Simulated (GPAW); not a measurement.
Crystal: SiO2.

```
Si O
1.0
     5.06052    0.00000    0.00000
    -2.53026    4.38254    0.00000
     0.00000    0.00000    5.54135
Si O
3 6
Direct
  0.50000 0.00000 0.00000
  0.50000 0.50000 0.66667
  0.00000 0.50000 0.33333
  0.20861 0.79139 0.16667
  0.20861 0.41721 0.50000
  0.41721 0.20861 0.83333
  0.79139 0.20861 0.16667
  0.79139 0.58279 0.50000
  0.58279 0.79139 0.83333
```

The cell comes from a database or a generator and needn't be the stable form of this composition.

* Program: GPAW 26.7.0
* Task: relaxation of cell and atoms
* Functional: PBEsol
* Dispersion: D3(BJ)
* Potentials or basis: PAW data sets generated in the run's folder for this functional
* Cutoff: 800 eV
* Basis: pw
* k mesh: 4 × 4 × 3
* Occupations: fermi-dirac, width 0.05 eV
* Spin: no spin polarisation

At the start: pressure 4.6 GPa; volume 13.66 Å³/atom.

Question: Where does the relaxation end?

Answer: Over 5 steps the energy falls by 5.9 meV/atom and the volume is 13.89 Å³/atom (+1.7 %); space group P6_422 (No. 181, to 0.05 Å).

The path:
| step | energy change (eV) | largest force (eV/Å) | pressure (GPa) | volume (Å³) |
| --- | --- | --- | --- | --- |
| 1 | 0.0000 | 0.3521 | 4.58 | 122.90 |
| 2 | -0.0158 | 0.2858 | 3.88 | 123.12 |
| 3 | -0.0505 | 0.0303 | 0.63 | 124.25 |
| 4 | -0.0508 | 0.0294 | 0.59 | 124.29 |
| 5 | -0.0533 | 0.0059 | 0.00 | 124.99 |

Final structure:
```cif
data_structure
_symmetry_space_group_name_H-M 'P 1'
_symmetry_Int_Tables_number 1
_cell_length_a 5.0883
_cell_length_b 5.0883
_cell_length_c 5.5745
_cell_angle_alpha 90.000
_cell_angle_beta 90.000
_cell_angle_gamma 120.000
_cell_volume 124.99
loop_
_atom_site_label
_atom_site_type_symbol
_atom_site_fract_x
_atom_site_fract_y
_atom_site_fract_z
_atom_site_occupancy
Si1 Si 0.50000 0.00000 0.00000 1
Si2 Si 0.50000 0.50000 0.66666 1
Si3 Si 0.00000 0.50000 0.33334 1
O1 O 0.20622 0.79380 0.16666 1
O2 O 0.20620 0.41240 0.50000 1
O3 O 0.41242 0.20620 0.83334 1
O4 O 0.79378 0.20620 0.16666 1
O5 O 0.79380 0.58760 0.50000 1
O6 O 0.58758 0.79380 0.83334 1
```

Caveat: the k mesh is coarse; the real-space grid changes only in steps as the cell moves.

The PBEsol+D3(BJ) cell relaxation behind this (9 atoms in its input) took 5.1 min of wall time on one thread of Arm Neoverse V2. The host was shared with other jobs, which can slow a run.
